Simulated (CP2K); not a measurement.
W in CP2K: the effect of functional

Crystal: W.

```
W
1.0
     2.74070    0.00000    0.00000
    -0.91357    2.58396    0.00000
    -0.91357   -1.29198    2.23777
W
1
Direct
  0.00000 0.00000 0.00000
```

Alike in all runs:

| Item | Value |
| --- | --- |
| Program | CP2K 2026.2 |
| Task | relaxation of cell and atoms |
| Potentials or basis | POTENTIAL_UZH W GTH-PBE-q14; TZVP-MOLOPT-PBE-GTH basis |
| Density cutoff | 9184 eV |
| k mesh | 9 × 9 × 9 |
| Occupations | fermi-dirac, width 0.05 eV |
| Spin | no spin polarisation |

Each run relaxes the cell or the atoms first.

One run gave: relaxed volume 15.49 Å³/atom. Which functional did it use?
A. PBEsol
B. LDA
C. WC

B.

| functional | relaxed volume (Å³/atom) |
| --- | --- |
| LDA | 15.49 |
| PBEsol | 15.65 |
| WC | 15.74 |

Caveats: the potentials were made for another functional, which shifts forces and pressure; the basis of atomic orbitals isn't converged, which shifts pressures, moduli and gaps; the run breaks the cell's symmetry a little.

Runs at the PBE level aren't shown here.

Wall time of the runs: WC cell relaxation, 4 min; PBEsol cell relaxation, 4.1 min; LDA cell relaxation, 4.3 min. They ran on one thread of Arm Neoverse V1. Launch command: `OMP_NUM_THREADS=1 cp2k.psmp -i w_vcrelax.inp -o w_vcrelax.out`. This isn't a like-for-like benchmark. The hosts were shared, so the times are rough.
